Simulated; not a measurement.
Input and command of a calculation (plane waves; scalar-relativistic PAW potentials unless the input names others):

```yaml
crystal:
  lattice:
    - [0.0, -5.098096509, 5.12796744]
    - [0.0, -5.098096509, -5.12796744]
    - [5.3237934941, 5.098096509, 0.0]
  atoms:
    - { symbol: Zr, position: [0.5183366536, 0.7587339781, 0.0075748054] }
    - { symbol: Zr, position: [0.0060049009, 0.266644639, 0.0177245635] }
    - { symbol: Zr, position: [-0.0069391596, 0.2482961465, 0.5224300454] }
    - { symbol: Zr, position: [0.5070516928, 0.7431526823, 0.5349964993] }
    - { symbol: Zr, position: [0.9870219144, 0.7263061976, 0.974319738] }
    - { symbol: Zr, position: [0.4613911487, 0.2124898531, 0.9507575334] }
    - { symbol: Zr, position: [0.4770205534, 0.2606330706, 0.4604794323] }
    - { symbol: Zr, position: [0.9765886283, 0.7312948718, 0.4537952641] }
    - { symbol: O, position: [0.6131132118, 0.1187277714, 0.2216169544] }
    - { symbol: O, position: [0.1218551331, 0.6149472196, 0.2227268418] }
    - { symbol: O, position: [0.4445308391, 0.9289951248, 0.37023719] }
    - { symbol: O, position: [0.0204965338, 0.4028815121, 0.3645515266] }
    - { symbol: O, position: [0.209102423, 0.5871726396, 0.8780010596] }
    - { symbol: O, position: [0.6960827036, 0.0757729492, 0.8622278783] }
    - { symbol: O, position: [0.8289841219, 0.333494823, 0.7178089234] }
    - { symbol: O, position: [0.3324116887, 0.8377974301, 0.7225450584] }
    - { symbol: O, position: [0.1452931973, 0.0471573641, 0.1201513227] }
    - { symbol: O, position: [0.6632001293, 0.5181610075, 0.1063347658] }
    - { symbol: O, position: [0.6116640469, 0.6107602297, 0.7608098643] }
    - { symbol: O, position: [0.1025554501, 0.1054266252, 0.7553091116] }
    - { symbol: O, position: [0.8432399201, 0.6893613874, 0.6281158063] }
    - { symbol: O, position: [0.327519408, 0.2347065302, 0.6291632126] }
    - { symbol: O, position: [0.3956526204, 0.4008004274, 0.2535143415] }
    - { symbol: O, position: [0.9021937495, 0.8985810747, 0.2538008219] }
    - { symbol: "N", position: [0.616710519, 0.8648072692, 0.3838251074] }
  host:
    lattice:
      - [5.3237934941, 0.0, 0.0]
      - [0.0, 5.098096509, 0.0]
      - [0.0, 0.0, 5.12796744]
    atoms:
      - { symbol: Zr, position: [0.0306040038, 0.7342355017, 0.7499000173] }
      - { symbol: Zr, position: [0.5306040038, 0.2657644983, 0.7499000173] }
      - { symbol: Zr, position: [0.9693959962, 0.2657644983, 0.2499000173] }
      - { symbol: Zr, position: [0.4693959962, 0.7342355017, 0.2499000173] }
      - { symbol: O, position: [0.2260007903, 0.4653950631, 0.501494454] }
      - { symbol: O, position: [0.3644645829, 0.9349556152, 0.6046065187] }
      - { symbol: O, position: [0.8644645829, 0.0650443848, 0.6046065187] }
      - { symbol: O, position: [0.7260007903, 0.5346049369, 0.501494454] }
      - { symbol: O, position: [0.1355354171, 0.9349556152, 0.1046065187] }
      - { symbol: O, position: [0.7739992097, 0.5346049369, 0.001494454] }
      - { symbol: O, position: [0.6355354171, 0.0650443848, 0.1046065187] }
      - { symbol: O, position: [0.2739992097, 0.4653950631, 0.001494454] }
total_charge: -1
basis:
  ecutwfc: 420
  xc_grid: 2
kpoints:
  mp_grid: { grid: [2, 2, 2], shift: [0.5, 0.5, 0.5] }
hamiltonian:
  XC: pbe
scf:
  occupations: { method: gaussian, width: 0.01 }
  max_iter: 100
output:
  forces: true
  eigenvalues: true
relax:
  adjacent_minimum: "off"
  f_tol: 0.025
  max_steps: 45
```

```bash
dft run input.yaml --threads 4 --pin off --max-ram 10240MiB --backend cpu --events-out ev --progress --plain --runs-dir out
```

Q: Will this input run?

A: The program refuses it, because of a misspelt key (the key hamiltonian.xc typed as XC). With the key spelt rightly it is accepted.

Abridged log:
```
Error: YAML parse error: error: line 57 column 3: unknown field `XC`, expected one of xc, dispersion, noncollinear_xc, pseudopotentials, hubbard, deformation_potential_offset, integrals
  --> <input>:57:3
   |
55 |   mp_grid: { grid: [2, 2, 2], shift: [0.5, 0.5, 0.5] }
56 | hamiltonian:
57 |   XC: pbe
   |   ^ unknown field `XC`, expected one of xc, dispersion, noncollinear_xc, pseudopotentials, hubbard, deformation_potential_offset, integrals
58 | scf:
59 |   occupations: { method: gaussian, width: 0.01 }
   |
```